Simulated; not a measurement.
Input file:

```yaml
crystal:
  lattice:
    - [3.4970934563, 0.0, 0.0]
    - [0.0, 3.4970934563, 0.0]
    - [0.0, 0.0, 3.4970934563]
  atoms:
    - { symbol: Sc, position: [0.5, 0.5, 0.5] }
    - { symbol: Cd, position: [0.0, 0.0, 0.0] }
basis:
  ecutwfc: 420
kpoints:
  mp_grid: { grid: [12, 12, 12] }
hamiltonian:
  xc: pbesol
scf:
  occupations: { method: gaussian, width: 0.1 }
output:
  forces: true
  stress: true
  eigenvalues: true
  populations: true
```

It can be run as
```bash
dft run input.yaml --threads 1 --pin off --backend cpu --events-out ev --progress --plain --runs-dir out  # memory cap (--max-ram) not shown
```

Level of theory: DFT PBEsol, scalar-relativistic, plane waves, PAW.

From the run's log, abridged:

```
Pseudopotentials: kind: paw
Pseudopotential: Sc, paw, valence charge 11, recommended cutoff 420 eV (normal)
Pseudopotential: Cd, paw, valence charge 20, recommended cutoff 420 eV (normal)
Functional definition: PBEsol
Crystal: 2 atoms, lattice volume = 42.768 Å³
Basis set: ecut = 420 eV, 847 PW (Γ), exchange–correlation on 48×48×48 points (8 copies of the dense FFT grid, shifted against one another)
Bands: 20, of which v1, the nominal top of the filled ones, is band 16 counted from 1 (15 counted from 0)
Symmetry: 48 space group operations
Space group: Pm-3m (ITA 221), of the structure as read, at distance tolerance 3.5e-5 Å
k-points: 84 of 1728
Initial density: superposition of atomic densities (neutral atoms: chi_scale 0, normalization atom), corrected by the library's trained network
Initial wavefunctions: pseudopotential atomic-orbital guess
Functional: x = pbesol(κ = 0.804, μ = 0.12345679), c = pbesol(β = 0.046)
SCF iter   1: F=—  HF=-10296.101427 eV  |F-HF|=—  |Δ(HF+E_count)|=         —  Δρ=6.63e-3  dr2=1.93e-2  ethr=1.77e-3  ⟨swp⟩=3.8  Hψ=6372  notcnv=0
SCF iter   2: F=—  HF=-10296.096323 eV  |F-HF|=—  |Δ(HF+E_count)|=   5.10e-3  Δρ=2.37e-3  dr2=2.81e-3  ethr=6.23e-5  ⟨swp⟩=3.0  Hψ=3552  notcnv=0
SCF iter   3: F=—  HF=-10296.095481 eV  |F-HF|=—  |Δ(HF+E_count)|=   8.42e-4  Δρ=6.88e-4  dr2=1.41e-4  ethr=9.06e-6  ⟨swp⟩=2.8  Hψ=2674  notcnv=0
SCF iter   4: F=—  HF=-10296.095473 eV  |F-HF|=—  |Δ(HF+E_count)|=   8.15e-6  Δρ=1.96e-4  dr2=1.04e-5  ethr=4.56e-7  ⟨swp⟩=2.1  Hψ=2294  notcnv=0
SCF iter   5: F=—  HF=-10296.095416 eV  |F-HF|=—  |Δ(HF+E_count)|=   5.64e-5  Δρ=5.51e-5  dr2=1.34e-6  ethr=3.36e-8  ⟨swp⟩=2.0  Hψ=2628  notcnv=0
SCF iter   6: F=-10296.095416 eV  HF=-10296.095416 eV  |F-HF|=2.20e-8  |Δ(HF+E_count)|=   6.78e-8  Δρ=1.25e-5  dr2=5.84e-8  ethr=3.23e-10  ⟨swp⟩=3.0  Hψ=5511  notcnv=0
SCF 1 converged in 6 iterations: F = -10296.095416 eV  dr2 = 5.84e-8
SCF converged after 6 iterations
Free energy (F): -10296.095416 eV
Harris-Foulkes:  -10296.095416 eV  (|F-HF|=2.20e-8)
Internal energy: -10296.084671 eV  (E = F + TS)
E sigma→0 (E₀):  -10296.090044 eV
Entropy (-TS):   -0.010745 eV (-5.373 meV/atom)
Fermi energy:    12.795184 eV
--- Per-component energies (eV) ---
  E_band       = -557.550631
  E_kinetic    = 765.583173
  E_local      = -3934.773412  (includes V_loc(G=0)·N_el)
  E_nonlocal   = 117.193464
  E_hartree    = 1748.100602
  E_xc         = -280.241876
  E_vxc        = -351.522451  (∫ρ·V_xc dr)
  E_paw        = -4942.578748  (= ΣΔE_a)
  E_vpaw       = -650.246401  (= ΣTr[D̂ρ^β])
  E_aug_tail   = 0.000021  (compensation charges beyond the density's cutoff)
  E_ewald      = -3769.838880
  E_core_change = 0.470985  (= ΣΔE_core)
  E_smearing   = -0.010745  (= −TS)
--- Forces (eV/Å), atoms counted from 1 ---
  atom   1  Sc     0.00000000     0.00000000     0.00000000
  atom   2  Cd     0.00000000     0.00000000     0.00000000
--- Stress (GPa, compression-positive) ---
       -0.742668       0.000000       0.000000
        0.000000      -0.742668       0.000000
        0.000000       0.000000      -0.742668
  P = ⅓ Tr σ = -0.7427 GPa (-7.427 kbar)
--- Band table (eV; the first three rows and the last of 84) ---
  k-point 0: bands = ["-89.7168", "-50.7798", "-50.7798", "-50.7798", "-36.9476", "-15.6087", "-15.6087", "-15.6087", "3.9535", "3.9535", "4.4164", "4.4164", "4.4164", "5.3525", "12.9604", "12.9604", "15.2896", "15.2896", "15.2896", "17.8159"]
  k-point 1: bands = ["-89.7168", "-50.7801", "-50.7798", "-50.7798", "-36.9470", "-15.6167", "-15.6082", "-15.6082", "3.9601", "3.9802", "4.4078", "4.4078", "4.4191", "5.4515", "12.9218", "12.9598", "15.1081", "15.1081", "15.2833", "17.3485"]
  k-point 2: bands = ["-89.7167", "-50.7808", "-50.7798", "-50.7798", "-36.9454", "-15.6384", "-15.6066", "-15.6066", "3.9780", "4.0508", "4.3843", "4.3843", "4.4265", "5.7498", "12.7135", "12.9583", "14.7262", "14.7262", "15.2662", "16.4984"]
  k-point 83: bands = ["-89.7164", "-50.7832", "-50.7832", "-50.7832", "-36.9220", "-15.6987", "-15.6987", "-15.6987", "4.0717", "4.0717", "4.0717", "4.7222", "4.7222", "11.2393", "11.2393", "11.2393", "14.1105", "15.9215", "15.9215", "17.4389"]
--- Löwdin populations: 2 sites ---
  site symbol q [e]
     0     Sc     11.1583
     1     Cd     19.1405
  spilling = 0.022619 (of n_electrons = 31.000000)
```

The calculation finished and met its thresholds.

The PBEsol single point behind this (2 atoms in its input) took 3.4 s (wall time) on one thread (processor not recorded). The program was a development build.
